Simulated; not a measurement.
# Cr (Im-3m): further runs

Runs on Cr. Level: PBEsol. Tasks: single point.

Everything below comes from runs of the program. Logs are shortened: lines on timing, memory, paths and dates and some standing lists are left out, and cuts for length are marked.

**1. The structure**

The structure is cubic, space group Im-3m (No. 229). Conventional cell: a = 2.969 Å, b = 2.969 Å, c = 2.969 Å, α = 90.00°, β = 90.00°, γ = 90.00°. Cr (site symmetry m-3m) is surrounded by 8 Cr at 2.57 Å.

**2. Single point, PBEsol**

Contents of input.yaml:

```yaml
crystal:
  lattice:
    - [-1.4844496776, 1.4844496776, 1.4844496776]
    - [1.4844496776, -1.4844496776, 1.4844496776]
    - [1.4844496776, 1.4844496776, -1.4844496776]
  atoms:
    - { symbol: Cr, position: [0.0, 0.0, 0.0] }
hamiltonian:
  xc: pbesol
  pseudopotentials: { kind: paw }
kpoints:
  mp_grid: { grid: [12, 12, 12] }
scf:
  occupations: { method: fermi_dirac, width: 0.05 }
output:
  forces: true
  stress: true
  eigenvalues: true
  write_density: true
  write_potential: true
  elf: true
  volumetric_format: npy
```

Potentials or basis: built-in PAW.

Run with:

```bash
$ dft run input.yaml --threads 2 --pin off --max-ram 5632MiB --backend cpu --events-out ev --progress --plain --runs-dir out
```

What it wrote:

```text
Warning: RAYON_NUM_THREADS=2 ignored (pool sized by the plan → 2); use --threads N
Engine: dft, aarch64-unknown-linux-gnu
Pseudopotentials: kind: paw
Pseudopotential: Cr, paw, valence charge 14, recommended cutoff 420 eV (normal), Cr.paw
Functional definition: PBEsol
  exchange = pbesol_x
  correlation = pbesol_c
Crystal: 1 atoms, lattice volume = 13.084 Å³
Basis set: ecut = 420 eV, 249 PW (Γ), exchange–correlation on 36×36×36 points (8 copies of the dense FFT grid, shifted against one another)
Bands: 11, of which v1, the nominal top of the filled ones, is band 7 counted from 1 (6 counted from 0)
Symmetry: 48 space group operations
Space group: Im-3m (ITA 229), of the structure as read, at distance tolerance 2.4e-5 Å
k-points: 72 of 1728
Non-local potential: Cr, projectors of the file, l = 0: 3, l = 1: 2, l = 2: 3, l = 3: 1
PAW form: soft (Blöchl's): semilocal exchange-correlation on the pseudo side does not see the compensation charge
PAW frozen core: Cr, regenerated for the run's functional, and the local potential with it (the file was generated under x = pbe(κ = 0.804, μ = 0.2195149727645171), c = pbe(β = 0.06672455060314922))
PAW one-centre angular grid: Cr, 590 points (default); XC on 64 Gauss nodes
Initial density: superposition of atomic densities (neutral atoms: chi_scale 0, normalization atom), corrected by the library's trained network
Initial wavefunctions: pseudopotential atomic-orbital guess
Functional: x = pbesol(κ = 0.804, μ = 0.12345679012345678), c = pbesol(β = 0.046)
SCF iter   1: F=—  HF=-3348.976205 eV  |F-HF|=—  |Δ(HF+E_count)|=         —  Δρ=1.26e-2  dr2=1.41e-2  ethr=1.77e-3  ⟨swp⟩=3.7  Hψ=3821  notcnv=0
preconditioner: auto → none  [metal: Δε(μ)=0.099 eV  Ē_g=6.551 eV  σ=0.050 eV  W_gap=0.40  n_scr=0 (ndim 8)  ℏωp=25.1 eV  f_vac=0.000  D(μ)=0.82/eV (n_scr^D=12)]
SCF iter   2: F=—  HF=-3348.972792 eV  |F-HF|=—  |Δ(HF+E_count)|=   3.41e-3  Δρ=1.89e-3  dr2=1.94e-4  ethr=1.01e-4  ⟨swp⟩=2.0  Hψ=1639  notcnv=0  defer=2
SCF iter   3: F=—  HF=-3348.972853 eV  |F-HF|=—  |Δ(HF+E_count)|=   6.08e-5  Δρ=5.19e-4  dr2=7.06e-6  ethr=1.39e-6  ⟨swp⟩=2.5  Hψ=1157  notcnv=0  defer=3
SCF iter   4: F=—  HF=-3348.972871 eV  |F-HF|=—  |Δ(HF+E_count)|=   1.82e-5  Δρ=1.23e-5  dr2=4.36e-9  ethr=5.04e-8  ⟨swp⟩=2.0  Hψ=1246  notcnv=0  defer=3
iter 5 did not close the SCF: its close was put off for the readings that it lacked (scf_convergence_deferred on its scf_iter line)
SCF iter   5: F=-3348.972871 eV  HF=-3348.972871 eV  |F-HF|=4.55e-13  |Δ(HF+E_count)|=  5.66e-10  Δρ=1.69e-6  dr2=1.12e-10  ethr=3.11e-11  ⟨swp⟩=1.3  Hψ=907  notcnv=0  defer=3
SCF iter   6: F=-3348.972871 eV  HF=-3348.972871 eV  |F-HF|=1.82e-12  |Δ(HF+E_count)|=  1.96e-11  Δρ=1.99e-7  dr2=2.60e-12  ethr=1.00e-12  ⟨swp⟩=3.1  Hψ=3071  notcnv=0
SCF 1 converged in 6 iterations: F = -3348.972871 eV  dr2 = 2.60e-12
SCF converged after 6 iterations
Free energy (F): -3348.972871 eV
Harris-Foulkes:  -3348.972871 eV  (|F-HF|=1.82e-12)
Internal energy: -3348.966565 eV  (E = F + TS)
E sigma→0 (E₀):  -3348.969718 eV
Entropy (-TS):   -0.006306 eV (-6.306 meV/atom)
Fermi energy:    16.593966 eV
--- Per-component energies (eV) ---
  E_band       = -180.795706
  E_kinetic    = 340.027162
  E_local      = -1282.790633  (includes V_loc(G=0)·N_el)
  E_nonlocal   = 79.107552
  E_hartree    = 548.325368
  E_xc         = -137.907494
  E_vxc        = -176.630832  (∫ρ·V_xc dr)
  E_paw        = -1166.103066  (= ΣΔE_a)
  E_vpaw       = -237.159922  (= ΣTr[D̂ρ^β])
  E_aug_tail   = 0.000299  (compensation charges beyond the density's cutoff)
  E_ewald      = -1729.785753
  E_core_change = 0.160000  (= ΣΔE_core)
  E_smearing   = -0.006306  (= −TS)
  E_closure    = 0.000000  (closes the sum)
  Σ components = -3348.972871   (vs F -3348.972871, Δ=0.00e0)
--- Forces (eV/Å), atoms counted from 1 ---
  atom   1  Cr    -0.00000000     0.00000000     0.00000000
  max |Σ_I F_I| component: 7.19e-32 eV/Å
--- Stress (GPa, compression-positive) ---
      -32.211355       0.000000       0.000000
        0.000000     -32.211355       0.000000
       -0.000000       0.000000     -32.211355
  P = ⅓ Tr σ = -32.2114 GPa (-322.114 kbar)
--- Band table (eV; the first three rows and the last of 72) ---
  k-point 0: bands = ["-54.9692", "-26.0335", "-26.0335", "-26.0335", "9.1902", "15.8859", "15.8859", "15.8859", "17.6112", "17.6112", "37.9229"]
  k-point 1: bands = ["-54.9607", "-26.0767", "-26.0472", "-26.0337", "9.4625", "15.7886", "15.8674", "16.0612", "17.5097", "17.6188", "37.0267"]
  k-point 2: bands = ["-54.9374", "-26.1938", "-26.0846", "-26.0341", "10.2341", "15.5308", "15.7593", "16.5602", "17.3455", "17.6467", "34.7993"]
  k-point 71: bands = ["-54.7501", "-26.4712", "-26.4712", "-26.4712", "12.9920", "12.9920", "18.7398", "18.7398", "18.7398", "26.1134", "26.1134"]
```

Wall time 0.57 s (2 threads of Arm Neoverse V2, shared host); peak memory 0.27 GiB.

What came out:

* Free energy: -3348.9729 eV
* Pressure: -32.2 GPa
* Band gap on the k mesh: none (metal or under the smearing width)

Caveat: the pressure on the cell as given is tens of GPa; the run has no spin polarisation; the PAW data sets come from PBE, with cores solved anew for the run's functional, which leaves a small shift of forces and pressure.

**3. Single point, PBEsol, collinear spin, ferromagnetic start**

Changes to input.yaml since step 2:

```diff
@@ -6,3 +6,3 @@
   atoms:
-    - { symbol: Cr, position: [0.0, 0.0, 0.0] }
+    - { symbol: Cr, position: [0.0, 0.0, 0.0], spin: 3.0 }
 hamiltonian:
@@ -10,2 +10,4 @@
   pseudopotentials: { kind: paw }
+magnetization:
+  spin_polarized: true
 kpoints:
@@ -18,5 +20 @@
   eigenvalues: true
-  write_density: true
-  write_potential: true
-  elf: true
-  volumetric_format: npy
```

Potentials or basis: built-in PAW.

Run with:

```bash
$ dft run input.yaml --threads 2 --pin off --max-ram 5632MiB --backend cpu --events-out ev --progress --plain --runs-dir out
```

Wall time 1.2 s (2 threads of Arm Neoverse V2, shared host); peak memory 0.28 GiB.

The run converged. Its results:

- Free energy: -3348.9729 eV
- Pressure: -32.2 GPa
- Band gap on the k mesh: none (metal or under the smearing width)
- Net moment: 0.00 μB per cell
- Absolute moment: 0.00 μB per cell

Levels at points of the mesh, in eV from the Fermi level:
Spin up:
```csv
k point,band 5,band 6,band 7,band 8,band 9,band 10
"(0.00, 0.00, 0.00)",-7.40,-0.71,-0.71,-0.71,1.02,1.02
"(0.00, 0.00, -0.50)",-3.84,-2.02,0.86,1.01,1.29,2.47
"(-0.50, -0.50, -0.50)",-3.60,-3.60,2.15,2.15,2.15,9.52
```
Spin down:
```
              k point  band 4  band 5  band 6  band 7  band 8  band 9  band 10  band 11
   (0.00, 0.00, 0.00)  -42.63   -7.40   -0.71   -0.71   -0.71    1.02     1.02    21.33
  (0.00, 0.00, -0.50)  -42.63   -3.84   -2.02    0.86    1.01    1.29     2.47     8.55
(-0.50, -0.50, -0.50)  -43.07   -3.60   -3.60    2.15    2.15    2.15     9.52     9.52
```

Caveat: the starting moments collapsed, and a magnetic state may lie lower; the pressure on the cell as given is tens of GPa; the PAW data sets come from PBE, with cores solved anew for the run's functional, which leaves a small shift of forces and pressure; the starting moments weren't kept.
